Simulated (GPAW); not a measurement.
# MoW (Cmmm) in GPAW: further runs

One crystal, MoW, is run at these levels: PBEsol+D3(BJ), PBEsol+D3(BJ)+ATM, PBEsol+D4; tasks: relaxation of cell and atoms.

Everything below comes from runs of GPAW 26.7.0. Logs are shortened: lines on timing, memory, paths and dates and some standing lists are left out, and cuts for length are marked. The log counts tension as positive stress, the text compression.

## Step 1: The structure

The structure is orthorhombic, space group Cmmm (No. 65). The conventional cell has a = 3.159 Å, b = 4.469 Å, c = 4.487 Å, α = 90.00°, β = 90.00°, γ = 90.00°. W (site symmetry mmm) has 4 W at 2.74 Å and 4 Mo at 2.74 Å as nearest neighbours. Mo (site symmetry mmm) is surrounded by 4 Mo at 2.74 Å and 4 W at 2.74 Å.

The cell comes from a database or a generator and needn't be the stable form of this composition.

## Step 2: Relaxation of cell and atoms, PBEsol+D3(BJ)

Input file run.py:

```python
from ase import Atoms
from ase.calculators.mixing import SumCalculator
from ase.filters import FrechetCellFilter
from ase.io import write
from ase.optimize import BFGS
from dftd3.ase import DFTD3
from gpaw import GPAW, PW, setup_paths

setup_paths.insert(0, '.')

atoms = Atoms(['W', 'Mo'],
              cell=[[1.5792827, -2.23429939, 0.0],
                    [1.5792827, 2.23429939, 0.0],
                    [0.0, 0.0, 4.48659404]],
              scaled_positions=[[0.5, 0.5, 0.5],
                                [0.0, 0.0, 0.0]],
              pbc=True)

calc = GPAW(mode=PW(600),
            xc='PBEsol',
            kpts={'size': (8, 8, 5), 'gamma': True},
            occupations={'name': 'fermi-dirac', 'width': 0.05},
            nbands=27,
            convergence={'density': 1e-05, 'forces': 0.0001},
            maxiter=150,
            txt='gpaw.txt')
atoms.calc = SumCalculator([calc, DFTD3(method='pbesol', damping='d3bj')])
opt = BFGS(FrechetCellFilter(atoms), trajectory='relax.traj', logfile='-')
done = opt.run(fmax=0.02, steps=60)
calc.write('gs.gpw')
write('result.traj', atoms)
print('Converged:', done)
print('Cell:', atoms.cell.cellpar().round(4))
print('Volume:', round(atoms.get_volume(), 4))
print(atoms.get_scaled_positions().round(5))
```

Potentials or basis: PAW data sets generated in the run's folder for this functional, pw.

Command:

```sh
$ gpaw-setup -f PBEsol Mo W
$ OMP_NUM_THREADS=1 python run.py
```

gpaw.txt:

```text
__  _  _
 | _ |_)|_||  |
 |__||  | ||/\| - 26.7.0

Input parameters:
  mode=PW(ecut=600.0),
  convergence={'density': 1e-05, 'forces': 0.0001},
  kpts=MonkhorstPack(size=(8, 8, 5), gamma=True),
  maxiter=150,
  nbands=27,
  occupations=Occupations(name='fermi-dirac', width=0.05),
  xc=XC(name='PBEsol')

Diagonalizing LCAO Hamiltonian
Converting LCAO to pw mode

           W

       Mo

Atoms  # Å, Bohr magnetons
|   | symbol |        x |        y |        z |    initial magnetic moments |
|---|--------|----------|----------|----------|-----------------------------|
| 0 |      W | 1.579283 | 0.000000 | 2.243297 | ( 0.0000,  0.0000,  0.0000) |
| 1 |     Mo | 0.000000 | 0.000000 | 0.000000 | ( 0.0000,  0.0000,  0.0000) |

Unit cell  # Å
| periodic |        x |         y |        z |  lengths |     angles |
|----------|----------|-----------|----------|----------|------------|
|      yes | 1.579283 | -2.234299 | 0.000000 | 2.736097 |  90.000000 |
|      yes | 1.579283 |  2.234299 | 0.000000 | 2.736097 |  90.000000 |
|      yes | 0.000000 |  0.000000 | 4.486594 | 4.486594 | 109.491928 |

Number of symmetries: 8
Symmetry operations  # r_c * U_cc + t_c -> r_c
|   | kind |            matrix            |
|---|------|------------------------------|
| 0 |  E   |  1, 0, 0,  0, 1, 0,  0, 0, 1 |
| 1 |  σ   |  1, 0, 0,  0, 1, 0,  0, 0,-1 |
| 2 |  σ   |  0, 1, 0,  1, 0, 0,  0, 0, 1 |
| 3 |  C2  |  0, 1, 0,  1, 0, 0,  0, 0,-1 |
| 4 |  σ   |  0,-1, 0, -1, 0, 0,  0, 0, 1 |
| 5 |  C2  |  0,-1, 0, -1, 0, 0,  0, 0,-1 |
| 6 |  C2  | -1, 0, 0,  0,-1, 0,  0, 0, 1 |
| 7 |  i   | -1, 0, 0,  0,-1, 0,  0, 0,-1 |

BZ-sampling:
  Number of BZ points: 320
  Number of IBZ points: 63
[... 169 lines left out ...]
|          6 |       -20.976 |     2.000 |
|          7 |       -20.786 |     2.000 |
|          8 |         5.265 |     2.000 |
|          9 |         8.257 |     2.000 |
|         10 |        10.417 |     2.000 |
|         11 |        12.522 |     2.000 |
[... 8 lines left out ...]
|         20 |        25.048 |     0.000 |
|         21 |        25.736 |     0.000 |
|        ... |               |           |
|         26 |        36.542 |     0.000 |

No gap
No difference between direct/indirect transitions

Stress tensor  # eV/Ang^3
|        x |        y |        z |
|----------|----------|----------|
| 0.036005 | 0.000000 | 0.000000 |
| 0.000000 | 0.027365 | 0.000000 |
| 0.000000 | 0.000000 | 0.047319 |

Forces  # eV/Ang
|       x |       y |       z |
|---------|---------|---------|
| 0.00000 | 0.00000 | 0.00000 |  # W    0
| 0.00000 | 0.00000 | 0.00000 |  # Mo   1

Interpolating wave functions to new cell

           W

       Mo

Atoms  # Å, Bohr magnetons
|   | symbol |        x |         y |        z |    initial magnetic moments |
|---|--------|----------|-----------|----------|-----------------------------|
| 0 |      W | 1.564764 | -0.000000 | 2.219830 | ( 0.0000,  0.0000,  0.0000) |
| 1 |     Mo | 0.000000 | -0.000000 | 0.000000 | ( 0.0000,  0.0000,  0.0000) |
[... 211 lines left out ...]
No gap
No difference between direct/indirect transitions

Stress tensor  # eV/Ang^3
|         x |         y |         z |
|-----------|-----------|-----------|
| -0.016631 |  0.000000 |  0.000000 |
|  0.000000 | -0.021620 |  0.000000 |
|  0.000000 |  0.000000 | -0.003821 |

Forces  # eV/Ang
|        x |       y |       z |
|----------|---------|---------|
|  0.00000 | 0.00000 | 0.00000 |  # W    0
| -0.00000 | 0.00000 | 0.00000 |  # Mo   1

Interpolating wave functions to new cell

           W

       Mo

Atoms  # Å, Bohr magnetons
|   | symbol |        x |         y |        z |    initial magnetic moments |
|---|--------|----------|-----------|----------|-----------------------------|
| 0 |      W | 1.555486 | -0.000000 | 2.201395 | ( 0.0000,  0.0000,  0.0000) |
| 1 |     Mo | 0.000000 |  0.000000 | 0.000000 | ( 0.0000,  0.0000,  0.0000) |

Unit cell  # Å
| periodic |         x |         y |         z |  lengths |     angles |
|----------|-----------|-----------|-----------|----------|------------|
|      yes |  1.555486 | -2.204841 | -0.000000 | 2.698307 |  90.000000 |
|      yes |  1.555486 |  2.204841 |  0.000000 | 2.698307 |  90.000000 |
|      yes | -0.000000 | -0.000000 |  4.402790 | 4.402790 | 109.595104 |
[... 222 lines left out ...]
           W

       Mo

Atoms  # Å, Bohr magnetons
|   | symbol |        x |         y |        z |    initial magnetic moments |
|---|--------|----------|-----------|----------|-----------------------------|
| 0 |      W | 1.556357 | -0.000000 | 2.200019 | ( 0.0000,  0.0000,  0.0000) |
| 1 |     Mo | 0.000000 |  0.000000 | 0.000000 | ( 0.0000,  0.0000,  0.0000) |

Unit cell  # Å
| periodic |         x |         y |        z |  lengths |     angles |
|----------|-----------|-----------|----------|----------|------------|
|      yes |  1.556357 | -2.206497 | 0.000000 | 2.700162 |  90.000000 |
|      yes |  1.556357 |  2.206497 | 0.000000 | 2.700162 |  90.000000 |
|      yes | -0.000000 | -0.000000 | 4.400038 | 4.400038 | 109.605395 |

Number of symmetries: 8
Symmetry operations  # r_c * U_cc + t_c -> r_c
|   | kind |            matrix            |
|---|------|------------------------------|
| 0 |  E   |  1, 0, 0,  0, 1, 0,  0, 0, 1 |
| 1 |  σ   |  1, 0, 0,  0, 1, 0,  0, 0,-1 |
| 2 |  σ   |  0, 1, 0,  1, 0, 0,  0, 0, 1 |
| 3 |  C2  |  0, 1, 0,  1, 0, 0,  0, 0,-1 |
| 4 |  σ   |  0,-1, 0, -1, 0, 0,  0, 0, 1 |
| 5 |  C2  |  0,-1, 0, -1, 0, 0,  0, 0,-1 |
| 6 |  C2  | -1, 0, 0,  0,-1, 0,  0, 0, 1 |
| 7 |  i   | -1, 0, 0,  0,-1, 0,  0, 0,-1 |

BZ-sampling:
  Number of BZ points: 320
  Number of IBZ points: 63
[... 422 lines left out ...]
No gap
No difference between direct/indirect transitions

Stress tensor  # eV/Ang^3
|         x |         y |         z |
|-----------|-----------|-----------|
| -0.049662 |  0.000000 |  0.000000 |
|  0.000000 | -0.049748 |  0.000000 |
|  0.000000 |  0.000000 | -0.048784 |

Forces  # eV/Ang
|        x |       y |       z |
|----------|---------|---------|
| -0.00000 | 0.00000 | 0.00000 |  # W    0
|  0.00000 | 0.00000 | 0.00000 |  # Mo   1

# Writing to gs.gpw (mode='')
```

Wall time 58 s (1 thread of AMD EPYC 9R45 (Zen 5), shared host); peak memory 0.27 GiB.

Results:

| Quantity | Value |
| --- | --- |
| Free energy | -26.0148 eV |
| Relaxed volume | 15.12 Å³/atom |
| Relaxed cell | a = 2.707 Å, b = 2.707 Å, c = 4.384 Å, α = 90.00°, β = 90.00°, γ = 109.65° |
| Space group after relaxing (to 0.05 Å) | Cmmm (No. 65) |
| Energy gained by relaxing | 31.4 meV/atom |
| Ionic steps | 5 |
| Pressure after relaxing | -0.1 GPa |
| Band gap on the k mesh | none (metal or under the smearing width) |
| Dispersion energy per atom | -0.754 eV |

Step by step:
| step | energy change (eV) | largest force (eV/Å) | pressure (GPa) | volume (Å³) |
| --- | --- | --- | --- | --- |
| 1 | 0.0000 | 0.0000 | -13.23 | 31.66 |
| 2 | -0.0519 | 0.0000 | -5.49 | 30.79 |
| 3 | -0.0619 | 0.0000 | 0.39 | 30.20 |
| 4 | -0.0622 | 0.0000 | 0.16 | 30.22 |
| 5 | -0.0628 | 0.0000 | -0.11 | 30.24 |

Final structure:
```yaml
crystal:
  lattice:
    - [1.55917, -2.21249, 0.00000]
    - [1.55917, 2.21249, 0.00000]
    - [0.00000, 0.00000, 4.38371]
  atoms:
    - { symbol: W, position: [0.50000, 0.50000, 0.50000] }
    - { symbol: Mo, position: [0.00000, 0.00000, 0.00000] }
```

Caveat: the real-space grid changes only in steps as the cell moves; pairwise dispersion overbinds metals, which lowers pressure and volume.

## Step 3: Relaxation of cell and atoms, PBEsol+D3(BJ)+ATM

run.py, as its differences from that of step 2:

```diff
@@ -26,3 +26,3 @@
             txt='gpaw.txt')
-atoms.calc = SumCalculator([calc, DFTD3(method='pbesol', damping='d3bj')])
+atoms.calc = SumCalculator([calc, DFTD3(damping='d3bj', params_tweaks=dict(method='pbesol', atm=True))])
 opt = BFGS(FrechetCellFilter(atoms), trajectory='relax.traj', logfile='-')
```

Potentials or basis: PAW data sets generated in the run's folder for this functional, pw.

Command:

```sh
$ gpaw-setup -f PBEsol Mo W
$ OMP_NUM_THREADS=1 python run.py
```

It took 59 s on 1 thread of AMD EPYC 9R45 (Zen 5), shared host; peak memory 0.27 GiB.

The run converged. Its results:

* Free energy: -25.8470 eV
* Relaxed volume: 15.20 Å³/atom
* Relaxed cell: a = 2.712 Å, b = 2.712 Å, c = 4.391 Å, α = 90.00°, β = 90.00°, γ = 109.67°
* Space group after relaxing (to 0.05 Å): Cmmm (No. 65)
* Energy gained by relaxing: 24.5 meV/atom
* Ionic steps: 5
* Pressure after relaxing: 0.0 GPa
* Band gap on the k mesh: none (metal or under the smearing width)
* Dispersion energy per atom: -0.667 eV

Stress tensor (GPa, compression positive):
```
 0.00  0.00  0.00
 0.00  0.02  0.00
 0.00  0.00 -0.07
```

The path:
```csv
step,energy change (eV),largest force (eV/Å),pressure (GPa),volume (Å³)
1,0.0000,0.0000,-11.70,31.66
2,-0.0404,0.0000,-4.79,30.89
3,-0.0481,0.0000,0.33,30.37
4,-0.0484,0.0000,0.18,30.39
5,-0.0490,0.0000,-0.02,30.40
```

Final structure:
```yaml
crystal:
  lattice:
    - [1.56174, -2.21689, 0.00000]
    - [1.56174, 2.21689, 0.00000]
    - [0.00000, 0.00000, 4.39088]
  atoms:
    - { symbol: W, position: [0.50000, 0.50000, 0.50000] }
    - { symbol: Mo, position: [0.00000, 0.00000, 0.00000] }
```

Levels at points of the mesh, in eV from the Fermi level:
```
           k point  band 12  band 13  band 14  band 15  band 16  band 17
(0.00, 0.00, 0.00)    -1.39    -1.28    -1.19     1.43     1.74     1.83
(0.50, 0.00, 0.00)    -3.09    -2.04    -1.86     1.26     2.00     2.56
(0.50, 0.50, 0.00)    -3.60     1.27     2.08     2.92     4.37     4.83
```

Caveat: the real-space grid changes only in steps as the cell moves; pairwise dispersion overbinds metals, which lowers pressure and volume. The run has no spin-orbit coupling, so splittings on W are missing.

## Step 4: Relaxation of cell and atoms, PBEsol+D4

run.py, as its differences from that of step 3:

```diff
@@ -5,3 +5,3 @@
 from ase.optimize import BFGS
-from dftd3.ase import DFTD3
+from dftd4.ase import DFTD4
 from gpaw import GPAW, PW, setup_paths
@@ -26,3 +26,3 @@
             txt='gpaw.txt')
-atoms.calc = SumCalculator([calc, DFTD3(damping='d3bj', params_tweaks=dict(method='pbesol', atm=True))])
+atoms.calc = SumCalculator([calc, DFTD4(method='pbesol')])
 opt = BFGS(FrechetCellFilter(atoms), trajectory='relax.traj', logfile='-')
```

Command:

```sh
$ gpaw-setup -f PBEsol Mo W
$ OMP_NUM_THREADS=1 python run.py
```

Run time: 60 s. Hardware: 1 thread of AMD EPYC 9R45 (Zen 5), shared host; peak memory 0.26 GiB.

The run converged. Its results:

| Quantity | Value |
| --- | --- |
| Free energy | -25.3280 eV |
| Relaxed volume | 15.31 Å³/atom |
| Relaxed cell | a = 2.719 Å, b = 2.719 Å, c = 4.400 Å, α = 90.00°, β = 90.00°, γ = 109.70° |
| Space group after relaxing (to 0.05 Å) | Cmmm (No. 65) |
| Energy gained by relaxing | 16.7 meV/atom |
| Ionic steps | 5 |
| Pressure after relaxing | 0.0 GPa |
| Band gap on the k mesh | none (metal or under the smearing width) |
| Dispersion energy per atom | -0.404 eV |

Step by step:
```
step  energy change (eV)  largest force (eV/Å)  pressure (GPa)  volume (Å³)
   1              0.0000                0.0000           -9.54        31.66
   2             -0.0270                0.0000           -3.89        31.03
   3             -0.0325                0.0000            0.28        30.60
   4             -0.0328                0.0000            0.24        30.60
   5             -0.0334                0.0000            0.02        30.63
```

Final structure:
```
W Mo
1.0
     1.56545   -2.22331    0.00000
     1.56545    2.22331    0.00000
     0.00000    0.00000    4.39967
W Mo
1 1
Direct
  0.50000 0.50000 0.50000
  0.00000 0.00000 0.00000
```

Levels at points of the mesh, in eV from the Fermi level:
```tsv
k point	band 10	band 11	band 12	band 13	band 14	band 15	band 16	band 17	band 18	band 19
(0.00, 0.00, 0.00)	-5.71	-3.49	-1.38	-1.27	-1.17	1.41	1.73	1.82	2.35	2.99
(0.50, 0.00, 0.00)	-4.05	-3.11	-3.06	-2.03	-1.85	1.25	1.98	2.53	3.34	6.21
(0.50, 0.50, 0.00)	-5.76	-5.66	-3.56	1.23	2.06	2.91	4.32	4.79	4.90	6.09
```

Caveat: the real-space grid changes only in steps as the cell moves; pairwise dispersion overbinds metals, which lowers pressure and volume. The run has no spin-orbit coupling, so splittings on W are missing.

## Step 5: Overview

| level | gap on the mesh (eV) | pressure (GPa) | relaxed volume (Å³/atom) |
| --- | --- | --- | --- |
| PBEsol+D3(BJ) | none | -0.1 | 15.12 |
| PBEsol+D3(BJ)+ATM | none | 0.0 | 15.20 |
| PBEsol+D4 | none | 0.0 | 15.31 |

Alike in all rows: task relaxation of cell and atoms; potentials or basis PAW data sets generated in the run's folder for this functional, pw; no spin polarisation; cell relaxed; k mesh 8 × 8 × 5; cutoff (eV) 600; smearing fermi-dirac 0.05 eV.

Caveats: the real-space grid changes only in steps as the cell moves; pairwise dispersion overbinds metals, which lowers pressure and volume.

Absolute energies hang on the potentials; compare differences alone.
